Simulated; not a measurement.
Ga$_{2}$AsP: how the occupation rule moves the results

The calculation used DFT PBEsol, scalar-relativistic, plane waves, PAW.

```
Ga P As
1.0
     1.96511    1.13456    6.41726
    -1.96511    1.13456    6.41726
     0.00000   -2.26911    6.41726
Ga P As
2 1 1
Cartesian
  0.0000 0.0000 19.2047
  0.0000 0.0000 9.6739
  0.0000 0.0000 12.0328
  0.0000 0.0000 2.4052
```

* plane-wave cutoff: 420 eV
* Γ-centred k-mesh: 12×12×12
* spin treatment: unpolarised

The atoms stay fixed while the occupation rule is varied. ΔE is the energy extrapolated to zero smearing, less that of the reference run (12×12×12 Γ-centred mesh, Gaussian smearing 0.02 eV). The cell isn't necessarily relaxed at this level. Pressure is positive in compression.

```
             rule, width (eV)  ΔE (meV/atom)  ΔF, free energy (meV/atom) P (GPa) largest change of a force component (eV/Å) gap on mesh (eV) width that the program used (eV)
                Gaussian 0.02           0.00                        0.00    -0.40                                       0.000             0.928                              0.02
Gaussian 0.060000000000000005              ?                           ?        ?                                           ?                 ?                                 ?
                Gaussian 0.38           0.06                       -0.02    -0.40                                       0.001             0.928                              0.38
             Fermi–Dirac 0.38              ?                           ?        ?                                           ?                 ?                                 ?
    cold 0.060000000000000005              ?                           ?        ?                                           ?                 ?                                 ?
     cold 0.09999999999999999           0.00                        0.00    -0.40                                       0.000             0.928                               0.1
                    cold 0.38           0.00                        0.00    -0.40                                       0.000             0.928                             0.152
                  tetrahedron           0.00                        0.00    -0.40                                       0.000             0.928                               0.1
                        fixed           0.00                        0.00    -0.40                                       0.000             0.928                                 0
```

Fill in the withheld rows.

The withheld rows:

| rule, width (eV) | ΔE (meV/atom) | ΔF, free energy (meV/atom) | P (GPa) | largest change of a force component (eV/Å) | gap on mesh (eV) | width that the program used (eV) |
| --- | --- | --- | --- | --- | --- | --- |
| Gaussian 0.060000000000000005 | 0.00 | 0.00 | -0.40 | 0.000 | 0.928 | 0.06 |
| Fermi–Dirac 0.38 | 12.9 | -11.2 | -0.19 | 0.062 | 0.957 | 0.38 |
| cold 0.060000000000000005 | 0.00 | 0.00 | -0.40 | 0.000 | 0.928 | 0.06 |

Time and hardware: 9 timed runs behind this (PBEsol single point; inputs of 4 atoms) took 46 s to 1.7 min of wall time each (median 90 s), on one thread of Intel Xeon Platinum 8488C (Sapphire Rapids) or Intel Xeon at 2.5 GHz (Skylake/Cascade Lake). Launch command: `dft run input.yaml --threads 1 --pin off --max-ram 2560MiB --backend cpu --events-out ev --progress --plain --runs-dir out`. The hosts were shared, and the program was a development build.
